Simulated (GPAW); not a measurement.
# AlFe3C (Pm-3m) in GPAW: convergence with plane-wave cutoff (eV)

Aim: find how far plane-wave cutoff (eV) must go before the results for AlFe3C settle, at PBE. This setting moves, with any that are tied to it; all else stays.

Program: GPAW 26.7.0. These are calculated values, not measurements. Logs are shortened: lines on timing, memory, paths and dates and some standing lists are left out, and cuts for length are marked. The log counts tension as positive stress, the text compression.

## (1) Starting point

Symmetry: Pm-3m, No. 221, cubic system. Conventional cell: a = 3.790 Å, b = 3.790 Å, c = 3.790 Å, α = 90.00°, β = 90.00°, γ = 90.00°. Around Fe (site symmetry 4/mmm) lie 2 C at 1.89 Å. Al (site symmetry m-3m) is surrounded by 12 Fe at 2.68 Å. C (site symmetry m-3m) has 6 Fe at 1.89 Å as nearest neighbours.

The cell comes from a database or a generator and needn't be the stable form of this composition.

## (2) With plane-wave cutoff (eV) 300

run.py reads:

```python
from ase import Atoms
from ase.dft.bandgap import bandgap
from ase.io import write
from ase.units import GPa
from gpaw import GPAW, PW

atoms = Atoms(['Fe', 'Fe', 'Fe', 'Al', 'C'],
              cell=[[3.78977536, 0.0, 0.0],
                    [0.0, 3.78977536, 0.0],
                    [0.0, 0.0, 3.78977536]],
              scaled_positions=[[0.5, 0.0, 0.5],
                                [0.5, 0.5, 0.0],
                                [0.0, 0.5, 0.5],
                                [0.0, 0.0, 0.0],
                                [0.5, 0.5, 0.5]],
              pbc=True)
atoms.set_initial_magnetic_moments([3.0, 3.0, 3.0, 0.0, 0.0])

calc = GPAW(mode=PW(300),
            xc='PBE',
            kpts={'size': (5, 5, 5), 'gamma': True},
            occupations={'name': 'fermi-dirac', 'width': 0.05},
            nbands=33,
            convergence={'density': 1e-05, 'energy': 1e-05},
            maxiter=100,
            txt='gpaw.txt')
atoms.calc = calc
energy = atoms.get_potential_energy()
forces = atoms.get_forces()
stress = atoms.get_stress()
calc.write('gs.gpw')
write('result.traj', atoms)
print(f'Energy: {energy:.6f} eV')
print('Forces (eV/A):')
print(forces.round(4))
print('Stress (GPa):', (stress / GPa).round(3))
print('Moments:', calc.get_magnetic_moments().round(3))
print('Fermi level:', round(calc.get_fermi_level(), 4), 'eV')
print(f'Gap: {bandgap(calc)[0]:.4f} eV, direct: {bandgap(calc, direct=True)[0]:.4f} eV')
```

Potentials or basis: GPAW PAW data sets (gpaw-data 1.2.1), pw.

Run with:

```console
OMP_NUM_THREADS=1 python run.py
```

gpaw.txt:

```text
__  _  _
 | _ |_)|_||  |
 |__||  | ||/\| - 26.7.0

Input parameters:
  mode=PW(ecut=300.0),
  convergence={'density': 1e-05, 'energy': 1e-05},
  kpts=MonkhorstPack(size=(5, 5, 5), gamma=True),
  maxiter=100,
  nbands=33,
  occupations=Occupations(name='fermi-dirac', width=0.05),
  xc=XC(name='PBE')

Diagonalizing LCAO Hamiltonian
Converting LCAO to pw mode
   .--------.
  /|        |
 * |        |
 | |        |
 |Fe   C    |
 | .-Fe-----.
 |/    Fe  /
 Al-------*

Atoms  # Å, Bohr magnetons
|   | symbol |        x |        y |        z |    initial magnetic moments |
|---|--------|----------|----------|----------|-----------------------------|
| 0 |     Fe | 1.894888 | 0.000000 | 1.894888 | ( 0.0000,  0.0000,  3.0000) |
| 1 |     Fe | 1.894888 | 1.894888 | 0.000000 | ( 0.0000,  0.0000,  3.0000) |
| 2 |     Fe | 0.000000 | 1.894888 | 1.894888 | ( 0.0000,  0.0000,  3.0000) |
| 3 |     Al | 0.000000 | 0.000000 | 0.000000 | ( 0.0000,  0.0000,  0.0000) |
| 4 |      C | 1.894888 | 1.894888 | 1.894888 | ( 0.0000,  0.0000,  0.0000) |

Unit cell  # Å
| periodic |        x |        y |        z |  lengths |    angles |
|----------|----------|----------|----------|----------|-----------|
|      yes | 3.789775 | 0.000000 | 0.000000 | 3.789775 | 90.000000 |
|      yes | 0.000000 | 3.789775 | 0.000000 | 3.789775 | 90.000000 |
|      yes | 0.000000 | 0.000000 | 3.789775 | 3.789775 | 90.000000 |

Number of symmetries: 48
Symmetry operations  # r_c * U_cc + t_c -> r_c
|    | kind |            matrix            |
|----|------|------------------------------|
|  0 |  E   |  1, 0, 0,  0, 1, 0,  0, 0, 1 |
|  1 |  σ   |  1, 0, 0,  0, 1, 0,  0, 0,-1 |
|  2 |  σ   |  1, 0, 0,  0, 0, 1,  0, 1, 0 |
|  3 |  C4  |  1, 0, 0,  0, 0, 1,  0,-1, 0 |
|  4 |  C4  |  1, 0, 0,  0, 0,-1,  0, 1, 0 |
|  5 |  σ   |  1, 0, 0,  0, 0,-1,  0,-1, 0 |
|  6 |  σ   |  1, 0, 0,  0,-1, 0,  0, 0, 1 |
|  7 |  C2  |  1, 0, 0,  0,-1, 0,  0, 0,-1 |
|  8 |  σ   |  0, 1, 0,  1, 0, 0,  0, 0, 1 |
|  9 |  C2  |  0, 1, 0,  1, 0, 0,  0, 0,-1 |
| 10 |  C3  |  0, 1, 0,  0, 0, 1,  1, 0, 0 |
| 11 |  S6  |  0, 1, 0,  0, 0, 1, -1, 0, 0 |
| 12 |  S6  |  0, 1, 0,  0, 0,-1,  1, 0, 0 |
| 13 |  C3  |  0, 1, 0,  0, 0,-1, -1, 0, 0 |
| 14 |  C4  |  0, 1, 0, -1, 0, 0,  0, 0, 1 |
| 15 |  S4  |  0, 1, 0, -1, 0, 0,  0, 0,-1 |
| 16 |  C3  |  0, 0, 1,  1, 0, 0,  0, 1, 0 |
| 17 |  S6  |  0, 0, 1,  1, 0, 0,  0,-1, 0 |
| 18 |  σ   |  0, 0, 1,  0, 1, 0,  1, 0, 0 |
| 19 |  C4  |  0, 0, 1,  0, 1, 0, -1, 0, 0 |
| 20 |  C2  |  0, 0, 1,  0,-1, 0,  1, 0, 0 |
| 21 |  S4  |  0, 0, 1,  0,-1, 0, -1, 0, 0 |
| 22 |  S6  |  0, 0, 1, -1, 0, 0,  0, 1, 0 |
| 23 |  C3  |  0, 0, 1, -1, 0, 0,  0,-1, 0 |
| 24 |  S6  |  0, 0,-1,  1, 0, 0,  0, 1, 0 |
| 25 |  C3  |  0, 0,-1,  1, 0, 0,  0,-1, 0 |
| 26 |  C4  |  0, 0,-1,  0, 1, 0,  1, 0, 0 |
| 27 |  σ   |  0, 0,-1,  0, 1, 0, -1, 0, 0 |
| 28 |  S4  |  0, 0,-1,  0,-1, 0,  1, 0, 0 |
| 29 |  C2  |  0, 0,-1,  0,-1, 0, -1, 0, 0 |
| 30 |  C3  |  0, 0,-1, -1, 0, 0,  0, 1, 0 |
| 31 |  S6  |  0, 0,-1, -1, 0, 0,  0,-1, 0 |
| 32 |  C4  |  0,-1, 0,  1, 0, 0,  0, 0, 1 |
| 33 |  S4  |  0,-1, 0,  1, 0, 0,  0, 0,-1 |
| 34 |  S6  |  0,-1, 0,  0, 0, 1,  1, 0, 0 |
| 35 |  C3  |  0,-1, 0,  0, 0, 1, -1, 0, 0 |
| 36 |  C3  |  0,-1, 0,  0, 0,-1,  1, 0, 0 |
| 37 |  S6  |  0,-1, 0,  0, 0,-1, -1, 0, 0 |
| 38 |  σ   |  0,-1, 0, -1, 0, 0,  0, 0, 1 |
| 39 |  C2  |  0,-1, 0, -1, 0, 0,  0, 0,-1 |
[... 124 lines left out ...]

    Using partial waves for C as LCAO basis

Reference energy: -111489.415180  # eV

eigensolver:
  PPCG
  Converge bands: occupied
  niter=2

density mixing:
  MSR1-Mixer
  Pratt-step length: 0.05
  Maximum mixing coefficient: 0.75
  Old densities: 10
  SVD Regularization: 0.005
  Good broyden scale: 1.0
  Trust region scale: 1.0
  Backstep threshold: 4.0
  History deletion threshold: 6.0
  Fourier metric: weight=20.0, sigma=0.015

occupation numbers:
  Fermi-Dirac:
    width: 0.0500  # eV

poisson solver:
  ecut: 2400.0  # eV

xc functional:
  name: PBE with 2 nearest neighbor stencil

convergence criteria:
- Maximum integral of absolute [dens]ity change: 1e-05 electrons / valence electron
- Maximum [total energy] change in last 3 cyles: 1e-05 eV / valence electron
- Maximum integral of absolute [eigenst]ate change: 4e-08 eV^2 / valence electron
maximum number of iterations: 100

SCF iterations
|iter     | |      energy | eigst |  dens |  magmom |
|---------|-|-------------|-------|-------|---------|
|iter:   1| |  -39.779274 | +0.42 |       |  +9.0202|
|iter:   2| |  -39.400345 | -1.65 | -0.82 |  +8.8907|
|iter:   3| |  -38.896836 | -1.41 | -0.85 |  +7.2725|
|iter:   4| |  -39.095442 | -2.47 | -1.14 |  +6.2544|
|iter:   5| |  -39.279268 | -2.58 | -1.30 |  +4.6926|
|iter:   6| |  -39.313791 | -2.56 | -1.48 |  +3.3802|
|iter:   7| |  -39.337963 | -3.14 | -1.49 |  +3.2572|
|iter:   8| |  -39.345212 | -3.71 | -1.89 |  +3.2399|
|iter:   9| |  -39.346731 | -4.31 | -2.42 |  +3.1690|
|iter:  10| |  -39.346858 | -5.64 | -3.06 |  +3.1774|
|iter:  11| |  -39.346863c| -5.99 | -3.37 |  +3.1544|
|iter:  12| |  -39.346810c| -6.65 | -3.69 |  +3.1630|
|iter:  13| |  -39.346811c| -7.44c| -3.95 |  +3.1569|
|iter:  14| |  -39.346807c| -8.05c| -4.73 |  +3.1572|
|iter:  15| |  -39.346806c| -8.82c| -5.35c|  +3.1572|

Converged in 15 steps
Energy contributions relative to reference atoms: (reference = -111489.415180)

Energy contributions:
  Kinetic:          23.156262
  Coulomb:         -19.726884
  Zero:              1.587636
  External:          0.000000
  Xc:              -44.344558
  Entropy:          -0.038524
  Spinorbit:         0.000000
  ----------------------------
  Free energy:     -39.366068
  Extrapolated:    -39.346806

dipole moment: (-15.742683, -15.742683, -15.742683)  # |e|*Ang

Total magnetic moment: (0.000000, 0.000000, 3.157240)

Local magnetic moments
|        x |        y |         z |
|----------|----------|-----------|
| 0.000000 | 0.000000 |  1.137623 |  # Fe   0
| 0.000000 | 0.000000 |  1.137623 |  # Fe   1
| 0.000000 | 0.000000 |  1.137623 |  # Fe   2
| 0.000000 | 0.000000 | -0.065891 |  # Al   3
| 0.000000 | 0.000000 | -0.055911 |  # C    4

Fermi level: 9.927
Eigenvalues  # (at kpt = [0.000, 0.000, 0.000])
| band index |      eig [eV] | occ [0-1] |      eig [eV] | occ [0-1] |
|------------|---------------|-----------|---------------|-----------|
|          0 |        -3.981 |     1.000 |        -4.034 |     1.000 |
|        ... |               |           |               |           |
|          9 |         6.501 |     1.000 |         7.173 |     1.000 |
|         10 |         8.397 |     1.000 |         9.675 |     0.994 |
|         11 |         8.397 |     1.000 |         9.675 |     0.994 |
|         12 |         8.397 |     1.000 |         9.834 |     0.867 |
|         13 |         8.867 |     1.000 |         9.834 |     0.867 |
|         14 |         8.867 |     1.000 |         9.834 |     0.867 |
[... 8 lines left out ...]
|         23 |        15.586 |     0.000 |        16.101 |     0.000 |
|         24 |        15.586 |     0.000 |        16.101 |     0.000 |
|        ... |               |           |               |           |
|         32 |        26.061 |     0.000 |        26.015 |     0.000 |

No gap
No difference between direct/indirect transitions

Forces  # eV/Ang
|        x |        y |       z |
|----------|----------|---------|
|  0.00000 |  0.00000 | 0.00000 |  # Fe   0
|  0.00000 |  0.00000 | 0.00000 |  # Fe   1
|  0.00000 |  0.00000 | 0.00000 |  # Fe   2
|  0.00000 | -0.00000 | 0.00000 |  # Al   3
| -0.00000 | -0.00000 | 0.00000 |  # C    4

Stress tensor  # eV/Ang^3
|        x |        y |        z |
|----------|----------|----------|
| 0.064837 | 0.000000 | 0.000000 |
| 0.000000 | 0.064837 | 0.000000 |
| 0.000000 | 0.000000 | 0.064837 |

# Writing to gs.gpw (mode='')
```

stdout:

```text
Energy: -39.346806 eV
Forces (eV/A):
[[ 0.  0.  0.]
 [ 0.  0.  0.]
 [ 0.  0.  0.]
 [ 0. -0.  0.]
 [-0. -0.  0.]]
Stress (GPa): [10.388 10.388 10.388  0.     0.     0.   ]
Moments: [ 1.138  1.138  1.138 -0.066 -0.056]
Fermi level: 9.9274 eV
Gap: 0.0000 eV, direct: 0.0000 eV
```

Run time: 9.6 s. Hardware: 1 thread of Intel Xeon 6975P-C (Granite Rapids), shared host; peak memory 0.14 GiB.

Results:

| Property | Result |
| --- | --- |
| Free energy | -39.3661 eV |
| Pressure | -10.4 GPa |
| Band gap on the k mesh | none (metal or under the smearing width) |
| Net moment | 3.16 μB per cell |
| Site moments | Fe +1.14; Al -0.07; C -0.06 μB |

## (3) With plane-wave cutoff (eV) 350

Edit run.py of step 2 so:

```diff
@@ -18,3 +18,3 @@
 
-calc = GPAW(mode=PW(300),
+calc = GPAW(mode=PW(350),
             xc='PBE',
```

Potentials or basis: GPAW PAW data sets (gpaw-data 1.2.1), pw.

Run with:

```console
OMP_NUM_THREADS=1 python run.py
```

Wall time 14 s (1 thread of Intel Xeon 6975P-C (Granite Rapids), shared host); peak memory 0.15 GiB.

Results:

```
Free energy            : -39.8716 eV
Pressure               : -9.8 GPa
Band gap on the k mesh : none (metal or under the smearing width)
Net moment             : 3.18 μB per cell
Site moments           : Fe +1.15; Al -0.07; C -0.06 μB
```

## (4) With plane-wave cutoff (eV) 400

Edit run.py of step 3 so:

```diff
@@ -18,3 +18,3 @@
 
-calc = GPAW(mode=PW(350),
+calc = GPAW(mode=PW(400),
             xc='PBE',
```

Run with:

```console
OMP_NUM_THREADS=1 python run.py
```

Run time: 15 s. Hardware: 1 thread of Intel Xeon 6975P-C (Granite Rapids), shared host; peak memory 0.16 GiB.

Results:

```
Free energy            : -40.2760 eV
Pressure               : -9.1 GPa
Band gap on the k mesh : none (metal or under the smearing width)
Net moment             : 3.17 μB per cell
Site moments           : Fe +1.15; Al -0.07; C -0.06 μB
```

## (5) With plane-wave cutoff (eV) 500

Edit run.py of step 4 so:

```diff
@@ -18,3 +18,3 @@
 
-calc = GPAW(mode=PW(400),
+calc = GPAW(mode=PW(500),
             xc='PBE',
```

Run with:

```console
OMP_NUM_THREADS=1 python run.py
```

Run time: 14 s. Hardware: 1 thread of Intel Xeon 6975P-C (Granite Rapids), shared host; peak memory 0.17 GiB.

Results:

* Free energy: -40.6588 eV
* Pressure: -4.7 GPa
* Band gap on the k mesh: none (metal or under the smearing width)
* Net moment: 3.18 μB per cell
* Site moments: Fe +1.15; Al -0.07; C -0.06 μB

## (6) With plane-wave cutoff (eV) 600

Edit run.py of step 5 so:

```diff
@@ -18,3 +18,3 @@
 
-calc = GPAW(mode=PW(500),
+calc = GPAW(mode=PW(600),
             xc='PBE',
```

Potentials or basis: GPAW PAW data sets (gpaw-data 1.2.1), pw.

Run with:

```console
OMP_NUM_THREADS=1 python run.py
```

Run time: 23 s. Hardware: 1 thread of Intel Xeon 6975P-C (Granite Rapids), shared host; peak memory 0.19 GiB.

The run converged. Its results:

```yaml
Free_energy: -40.6961 eV
Pressure: -3.7 GPa
Band_gap_on_the_k_mesh: none (metal or under the smearing width)
Net_moment: 3.18 μB per cell
Site_moments: Fe +1.15; Al -0.07; C -0.06 μB
```

## (7) With plane-wave cutoff (eV) 700

Edit run.py of step 6 so:

```diff
@@ -18,3 +18,3 @@
 
-calc = GPAW(mode=PW(600),
+calc = GPAW(mode=PW(700),
             xc='PBE',
```

Run with:

```console
OMP_NUM_THREADS=1 python run.py
```

Wall time 25 s (1 thread of Intel Xeon 6975P-C (Granite Rapids), shared host); peak memory 0.19 GiB.

It converged, with:

- Free energy: -40.7305 eV
- Pressure: -4.2 GPa
- Band gap on the k mesh: none (metal or under the smearing width)
- Net moment: 3.19 μB per cell
- Site moments: Fe +1.15; Al -0.07; C -0.06 μB

## (8) With plane-wave cutoff (eV) 800

Edit run.py of step 7 so:

```diff
@@ -18,3 +18,3 @@
 
-calc = GPAW(mode=PW(700),
+calc = GPAW(mode=PW(800),
             xc='PBE',
```

Run with:

```console
OMP_NUM_THREADS=1 python run.py
```

Wall time 26 s (1 thread of Intel Xeon 6975P-C (Granite Rapids), shared host); peak memory 0.21 GiB.

Results (log left out):

```yaml
Free_energy: -40.7744 eV
Pressure: -4.1 GPa
Band_gap_on_the_k_mesh: none (metal or under the smearing width)
Net_moment: 3.19 μB per cell
Site_moments: Fe +1.15; Al -0.07; C -0.06 μB
```

## (9) With plane-wave cutoff (eV) 1000

Edit run.py of step 8 so:

```diff
@@ -18,3 +18,3 @@
 
-calc = GPAW(mode=PW(800),
+calc = GPAW(mode=PW(1000),
             xc='PBE',
```

Potentials or basis: GPAW PAW data sets (gpaw-data 1.2.1), pw.

Run with:

```console
OMP_NUM_THREADS=1 python run.py
```

Wall time 37 s (1 thread of Intel Xeon 6975P-C (Granite Rapids), shared host); peak memory 0.25 GiB.

It converged, with:

* Free energy: -40.8090 eV
* Pressure: -3.6 GPa
* Band gap on the k mesh: none (metal or under the smearing width)
* Net moment: 3.19 μB per cell
* Site moments: Fe +1.15; Al -0.07; C -0.06 μB

## (10) With plane-wave cutoff (eV) 1200

Edit run.py of step 9 so:

```diff
@@ -18,3 +18,3 @@
 
-calc = GPAW(mode=PW(1000),
+calc = GPAW(mode=PW(1200),
             xc='PBE',
```

Run with:

```console
OMP_NUM_THREADS=1 python run.py
```

Wall time 44 s (1 thread of Intel Xeon 6975P-C (Granite Rapids), shared host); peak memory 0.3 GiB.

It converged, with:

* Free energy: -40.8132 eV
* Pressure: -3.5 GPa
* Band gap on the k mesh: none (metal or under the smearing width)
* Net moment: 3.19 μB per cell
* Site moments: Fe +1.15; Al -0.07; C -0.06 μB

## (11) Result

```
plane-wave cutoff (eV)  energy less the tightest run, at zero smearing (meV/atom)  pressure (GPa)  largest site moment (μB)  SCF cycles  CPU time (s)  peak memory (GiB)
                   300                                                     289.42          -10.39                      1.14          15           9.6               0.14
                   350                                                     188.32           -9.82                      1.15          15            14               0.15
                   400                                                     107.43           -9.11                      1.15          15            15               0.16
                   500                                                      30.89           -4.72                      1.15          15            14               0.17
                   600                                                      23.42           -3.72                      1.15          15            23               0.19
                   700                                                      16.53           -4.21                      1.15          15            25               0.19
                   800                                                       7.77           -4.09                      1.15          15            26               0.21
                  1000                                                       0.84           -3.62                      1.15          15            37               0.25
                  1200                                                       0.00           -3.55                      1.15          15            44                0.3
```

Against the tightest run, the energy stays within 1 meV/atom from 1000 on; the pressure stays within 0.1 GPa from 1000 on; the largest site moment stays within 0.02 μB from 300 on. The tightest run that finished is the yardstick and may itself not be fully converged.
